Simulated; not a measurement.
Geometry optimisation: input, command and trajectory.

```yaml
crystal:
  lattice:
    - [1.8509961323, -4.8889652422, 0.0]
    - [1.8509961323, 4.8889652422, 0.0]
    - [0.0, 0.0, 10.2197376955]
  atoms:
    - { symbol: Ti, position: [0.3227365323, 0.6772634677, 0.75] }
    - { symbol: Ti, position: [0.6772634677, 0.3227365323, 0.25] }
    - { symbol: Al, position: [0.3598214708, 0.6401785292, 0.4479825955] }
    - { symbol: Al, position: [0.6401785292, 0.3598214708, 0.5520174045] }
    - { symbol: Al, position: [0.3598214708, 0.6401785292, 0.0520174045] }
    - { symbol: Al, position: [0.6401785292, 0.3598214708, 0.9479825955] }
    - { symbol: O, position: [0.1917917698, 0.8082082302, 0.5682584902] }
    - { symbol: O, position: [0.8082082302, 0.1917917698, 0.4317415098] }
    - { symbol: O, position: [0.8082082302, 0.1917917698, 0.0682584902] }
    - { symbol: O, position: [0.1917917698, 0.8082082302, 0.9317415098] }
    - { symbol: O, position: [0.4573400295, 0.5426599705, 0.6151167148] }
    - { symbol: O, position: [0.5426599705, 0.4573400295, 0.3848832852] }
    - { symbol: O, position: [0.7453567074, 0.2546432926, 0.75] }
    - { symbol: O, position: [0.2546432926, 0.7453567074, 0.25] }
    - { symbol: O, position: [0.4573400295, 0.5426599705, 0.8848832852] }
    - { symbol: O, position: [0.5426599705, 0.4573400295, 0.1151167148] }
basis:
  ecutwfc: 420
kpoints:
  mp_grid: { grid: [8, 8, 4] }
hamiltonian:
  xc: pbe
  hubbard: { sites: [{ species: Ti, l: d, u_eff: 4.0 }] }
scf:
  occupations: { method: gaussian, width: 0.02 }
output:
  forces: true
  stress: true
  eigenvalues: true
relax:
  adjacent_minimum: "off"
  f_tol: 0.01
  max_steps: 30
  cell: { stress_tol: 0.1, fix: [volume] }
```

```bash
dft run input.yaml --threads 4 --pin off --max-ram 10240MiB --backend cpu --events-out ev --progress --plain --runs-dir out
```

The calculation used DFT PBE+U, scalar-relativistic, plane waves, PAW.

The volume is held at 1.1 times that of the relaxed cell.

Of 12 frames 9 are shown, positions in Å and forces in eV/Å; the SCF threshold varies from step to step. Steps run on the plane waves of an earlier cell, with a Pulay correction in the pressure. The basis is chosen afresh for the last frame, the zero of the energies, and at times for earlier ones too; energy and pressure step there, also at an unchanged geometry. The mark taken_back stands on steps that the optimiser undid.

```xyz
16
Lattice="1.8510 -4.8890 0.0000 1.8510 4.8890 0.0000 0.0000 0.0000 10.2197" Properties=species:S:1:pos:R:3:forces:R:3 pbc="T T T" step=1 free_energy_over_end_meV_per_atom=4.31 pressure_GPa=-14.42
Ti    1.8510    1.7333    7.6648    0.0000   -0.2161    0.0000
Ti    1.8510   -1.7333    2.5549    0.0000    0.2161    0.0000
Al    1.8510    1.3707    4.5783    0.0000   -0.0698    0.1091
Al    1.8510   -1.3707    5.6415    0.0000    0.0698   -0.1091
Al    1.8510    1.3707    0.5316    0.0000   -0.0698   -0.1091
Al    1.8510   -1.3707    9.6881    0.0000    0.0698    0.1091
O     1.8510    3.0136    5.8075    0.0000   -0.1536   -0.0076
O     1.8510   -3.0136    4.4123    0.0000    0.1536    0.0076
O     1.8510   -3.0136    0.6976    0.0000    0.1536   -0.0076
O     1.8510    3.0136    9.5222    0.0000   -0.1536    0.0076
O     1.8510    0.4171    6.2863    0.0000    0.1813   -0.0154
O     1.8510   -0.4171    3.9334    0.0000   -0.1813    0.0154
O     1.8510   -2.3991    7.6648    0.0000   -0.1565    0.0000
O     1.8510    2.3991    2.5549    0.0000    0.1565    0.0000
O     1.8510    0.4171    9.0433    0.0000    0.1813    0.0154
O     1.8510   -0.4171    1.1765    0.0000   -0.1813   -0.0154
16
Lattice="1.8475 -4.8946 0.0000 1.8475 4.8946 0.0000 0.0000 0.0000 10.2271" Properties=species:S:1:pos:R:3:forces:R:3 pbc="T T T" step=2 free_energy_over_end_meV_per_atom=3.48 pressure_GPa=-13.98
Ti    1.8475    1.7204    7.6703    0.0000   -0.0728    0.0000
Ti    1.8475   -1.7204    2.5568    0.0000    0.0728    0.0000
Al    1.8475    1.3721    4.5803    0.0000   -0.0038    0.1301
Al    1.8475   -1.3721    5.6468    0.0000    0.0038   -0.1301
Al    1.8475    1.3721    0.5332    0.0000   -0.0038   -0.1301
Al    1.8475   -1.3721    9.6938    0.0000    0.0038    0.1301
O     1.8475    3.0057    5.8154    0.0000   -0.0318   -0.0066
O     1.8475   -3.0057    4.4117    0.0000    0.0318    0.0066
O     1.8475   -3.0057    0.7019    0.0000    0.0318   -0.0066
O     1.8475    3.0057    9.5252    0.0000   -0.0318    0.0066
O     1.8475    0.4180    6.2856    0.0000    0.0479    0.0126
O     1.8475   -0.4180    3.9415    0.0000   -0.0479   -0.0126
O     1.8475   -2.4204    7.6703    0.0000   -0.0973    0.0000
O     1.8475    2.4204    2.5568    0.0000    0.0973    0.0000
O     1.8475    0.4180    9.0551    0.0000    0.0479   -0.0126
O     1.8475   -0.4180    1.1720    0.0000   -0.0479    0.0126
16
Lattice="1.8419 -4.8952 0.0000 1.8419 4.8952 0.0000 0.0000 0.0000 10.2570" Properties=species:S:1:pos:R:3:forces:R:3 pbc="T T T" step=3 free_energy_over_end_meV_per_atom=2.78 pressure_GPa=-13.49
Ti    1.8419    1.7017    7.6927    0.0000    0.0373    0.0000
Ti    1.8419   -1.7017    2.5642    0.0000   -0.0373    0.0000
Al    1.8419    1.3744    4.6029    0.0000    0.0133    0.1054
Al    1.8419   -1.3744    5.6541    0.0000   -0.0133   -0.1054
Al    1.8419    1.3744    0.5256    0.0000    0.0133   -0.1054
Al    1.8419   -1.3744    9.7314    0.0000   -0.0133    0.1054
O     1.8419    2.9978    5.8356    0.0000    0.0336   -0.0366
O     1.8419   -2.9978    4.4214    0.0000   -0.0336    0.0366
O     1.8419   -2.9978    0.7071    0.0000   -0.0336   -0.0366
O     1.8419    2.9978    9.5498    0.0000    0.0336    0.0366
O     1.8419    0.4128    6.3010    0.0000   -0.0292    0.0054
O     1.8419   -0.4128    3.9559    0.0000    0.0292   -0.0054
O     1.8419   -2.4450    7.6927    0.0000   -0.0746    0.0000
O     1.8419    2.4450    2.5642    0.0000    0.0746    0.0000
O     1.8419    0.4128    9.0844    0.0000   -0.0292   -0.0054
O     1.8419   -0.4128    1.1726    0.0000    0.0292    0.0054
16
Lattice="1.8086 -4.8911 0.0000 1.8086 4.8911 0.0000 0.0000 0.0000 10.4548" Properties=species:S:1:pos:R:3:forces:R:3 pbc="T T T" step=5 free_energy_over_end_meV_per_atom=0.72 pressure_GPa=-11.09
Ti    1.8086    1.6212    7.8411    0.0000    0.1184    0.0000
Ti    1.8086   -1.6212    2.6137    0.0000   -0.1184    0.0000
Al    1.8086    1.3722    4.7581    0.0000    0.0275    0.0102
Al    1.8086   -1.3722    5.6967    0.0000   -0.0275   -0.0102
Al    1.8086    1.3722    0.4693    0.0000    0.0275   -0.0102
Al    1.8086   -1.3722    9.9856    0.0000   -0.0275    0.0102
O     1.8086    2.9879    5.9409    0.0000    0.0287   -0.0233
O     1.8086   -2.9879    4.5139    0.0000   -0.0287    0.0233
O     1.8086   -2.9879    0.7135    0.0000   -0.0287   -0.0233
O     1.8086    2.9879    9.7413    0.0000    0.0287    0.0233
O     1.8086    0.3777    6.4160    0.0000   -0.0332   -0.0118
O     1.8086   -0.3777    4.0388    0.0000    0.0332    0.0118
O     1.8086   -2.5602    7.8411    0.0000    0.0010    0.0000
O     1.8086    2.5602    2.6137    0.0000   -0.0010    0.0000
O     1.8086    0.3777    9.2662    0.0000   -0.0332    0.0118
O     1.8086   -0.3777    1.1886    0.0000    0.0332   -0.0118
16
Lattice="1.7942 -4.8943 0.0000 1.7942 4.8943 0.0000 0.0000 0.0000 10.5319" Properties=species:S:1:pos:R:3:forces:R:3 pbc="T T T" step=6 free_energy_over_end_meV_per_atom=0.81 pressure_GPa=-10.47 taken_back
Ti    1.7942    1.6184    7.8989    0.0000   -0.1649    0.0000
Ti    1.7942   -1.6184    2.6330    0.0000    0.1649    0.0000
Al    1.7942    1.3713    4.8100    0.0000   -0.1042    0.0251
Al    1.7942   -1.3713    5.7219    0.0000    0.1042   -0.0251
Al    1.7942    1.3713    0.4560    0.0000   -0.1042   -0.0251
Al    1.7942   -1.3713   10.0759    0.0000    0.1042    0.0251
O     1.7942    2.9901    5.9803    0.0000    0.0241    0.0361
O     1.7942   -2.9901    4.5516    0.0000   -0.0241   -0.0361
O     1.7942   -2.9901    0.7144    0.0000   -0.0241    0.0361
O     1.7942    2.9901    9.8175    0.0000    0.0241   -0.0361
O     1.7942    0.3775    6.4593    0.0000   -0.0128    0.0484
O     1.7942   -0.3775    4.0726    0.0000    0.0128   -0.0484
O     1.7942   -2.5770    7.8989    0.0000    0.0643    0.0000
O     1.7942    2.5770    2.6330    0.0000   -0.0643    0.0000
O     1.7942    0.3775    9.3385    0.0000   -0.0128   -0.0484
O     1.7942   -0.3775    1.1934    0.0000    0.0128    0.0484
16
Lattice="1.8025 -4.8938 0.0000 1.8025 4.8938 0.0000 0.0000 0.0000 10.4844" Properties=species:S:1:pos:R:3:forces:R:3 pbc="T T T" step=7 free_energy_over_end_meV_per_atom=0.58 pressure_GPa=-10.94
Ti    1.8025    1.6247    7.8633    0.0000    0.0155    0.0000
Ti    1.8025   -1.6247    2.6211    0.0000   -0.0155    0.0000
Al    1.8025    1.3694    4.7803    0.0000    0.0082   -0.0038
Al    1.8025   -1.3694    5.7041    0.0000   -0.0082    0.0038
Al    1.8025    1.3694    0.4619    0.0000    0.0082    0.0038
Al    1.8025   -1.3694   10.0225    0.0000   -0.0082   -0.0038
O     1.8025    2.9934    5.9542    0.0000    0.0004    0.0013
O     1.8025   -2.9934    4.5302    0.0000   -0.0004   -0.0013
O     1.8025   -2.9934    0.7120    0.0000   -0.0004    0.0013
O     1.8025    2.9934    9.7724    0.0000    0.0004   -0.0013
O     1.8025    0.3789    6.4342    0.0000   -0.0071   -0.0007
O     1.8025   -0.3789    4.0502    0.0000    0.0071    0.0007
O     1.8025   -2.5604    7.8633    0.0000   -0.0089    0.0000
O     1.8025    2.5604    2.6211    0.0000    0.0089    0.0000
O     1.8025    0.3789    9.2923    0.0000   -0.0071    0.0007
O     1.8025   -0.3789    1.1920    0.0000    0.0071   -0.0007
16
Lattice="1.8025 -4.8932 0.0000 1.8025 4.8932 0.0000 0.0000 0.0000 10.4857" Properties=species:S:1:pos:R:3:forces:R:3 pbc="T T T" step=8 free_energy_over_end_meV_per_atom=0.58 pressure_GPa=-10.94
Ti    1.8025    1.6241    7.8643    0.0000   -0.0039    0.0000
Ti    1.8025   -1.6241    2.6214    0.0000    0.0039    0.0000
Al    1.8025    1.3698    4.7811    0.0000   -0.0046    0.0007
Al    1.8025   -1.3698    5.7047    0.0000    0.0046   -0.0007
Al    1.8025    1.3698    0.4618    0.0000   -0.0046   -0.0007
Al    1.8025   -1.3698   10.0239    0.0000    0.0046    0.0007
O     1.8025    2.9926    5.9555    0.0000   -0.0019   -0.0024
O     1.8025   -2.9926    4.5302    0.0000    0.0019    0.0024
O     1.8025   -2.9926    0.7127    0.0000    0.0019   -0.0024
O     1.8025    2.9926    9.7731    0.0000   -0.0019    0.0024
O     1.8025    0.3777    6.4353    0.0000    0.0033   -0.0037
O     1.8025   -0.3777    4.0504    0.0000   -0.0033    0.0037
O     1.8025   -2.5621    7.8643    0.0000    0.0002    0.0000
O     1.8025    2.5621    2.6214    0.0000   -0.0002    0.0000
O     1.8025    0.3777    9.2933    0.0000    0.0033    0.0037
O     1.8025   -0.3777    1.1924    0.0000   -0.0033   -0.0037
16
Lattice="1.7932 -4.8928 0.0000 1.7932 4.8928 0.0000 0.0000 0.0000 10.5405" Properties=species:S:1:pos:R:3:forces:R:3 pbc="T T T" step=10 free_energy_over_end_meV_per_atom=0.03 pressure_GPa=-10.23
Ti    1.7932    1.6082    7.9054    0.0000   -0.0042    0.0000
Ti    1.7932   -1.6082    2.6351    0.0000    0.0042    0.0000
Al    1.7932    1.3671    4.8200    0.0000    0.0080   -0.0087
Al    1.7932   -1.3671    5.7205    0.0000   -0.0080    0.0087
Al    1.7932    1.3671    0.4503    0.0000    0.0080    0.0087
Al    1.7932   -1.3671   10.0903    0.0000   -0.0080   -0.0087
O     1.7932    2.9909    5.9859    0.0000    0.0071   -0.0006
O     1.7932   -2.9909    4.5547    0.0000   -0.0071    0.0006
O     1.7932   -2.9909    0.7156    0.0000   -0.0071   -0.0006
O     1.7932    2.9909    9.8249    0.0000    0.0071    0.0006
O     1.7932    0.3726    6.4677    0.0000   -0.0206   -0.0322
O     1.7932   -0.3726    4.0729    0.0000    0.0206    0.0322
O     1.7932   -2.5833    7.9054    0.0000    0.0173    0.0000
O     1.7932    2.5833    2.6351    0.0000   -0.0173    0.0000
O     1.7932    0.3726    9.3431    0.0000   -0.0206    0.0322
O     1.7932   -0.3726    1.1974    0.0000    0.0206   -0.0322
16
Lattice="1.7934 -4.8933 0.0000 1.7934 4.8933 0.0000 0.0000 0.0000 10.5384" Properties=species:S:1:pos:R:3:forces:R:3 pbc="T T T" step=12 free_energy_over_end_meV_per_atom=0.00 pressure_GPa=-10.28
Ti    1.7934    1.6073    7.9038    0.0000   -0.0036    0.0000
Ti    1.7934   -1.6073    2.6346    0.0000    0.0036    0.0000
Al    1.7934    1.3679    4.8175    0.0000    0.0046   -0.0011
Al    1.7934   -1.3679    5.7210    0.0000   -0.0046    0.0011
Al    1.7934    1.3679    0.4518    0.0000    0.0046    0.0011
Al    1.7934   -1.3679   10.0867    0.0000   -0.0046   -0.0011
O     1.7934    2.9909    5.9846    0.0000    0.0029    0.0032
O     1.7934   -2.9909    4.5538    0.0000   -0.0029   -0.0032
O     1.7934   -2.9909    0.7154    0.0000   -0.0029    0.0032
O     1.7934    2.9909    9.8230    0.0000    0.0029   -0.0032
O     1.7934    0.3719    6.4650    0.0000    0.0047    0.0065
O     1.7934   -0.3719    4.0735    0.0000   -0.0047   -0.0065
O     1.7934   -2.5815    7.9038    0.0000   -0.0006    0.0000
O     1.7934    2.5815    2.6346    0.0000    0.0006    0.0000
O     1.7934    0.3719    9.3427    0.0000    0.0047   -0.0065
O     1.7934   -0.3719    1.1958    0.0000   -0.0047    0.0065
```

The run took 2.9 min on 4 threads of Intel(R) Xeon(R) Platinum 8488C (Sapphire Rapids), on a shared host, peak memory 1.4 GiB.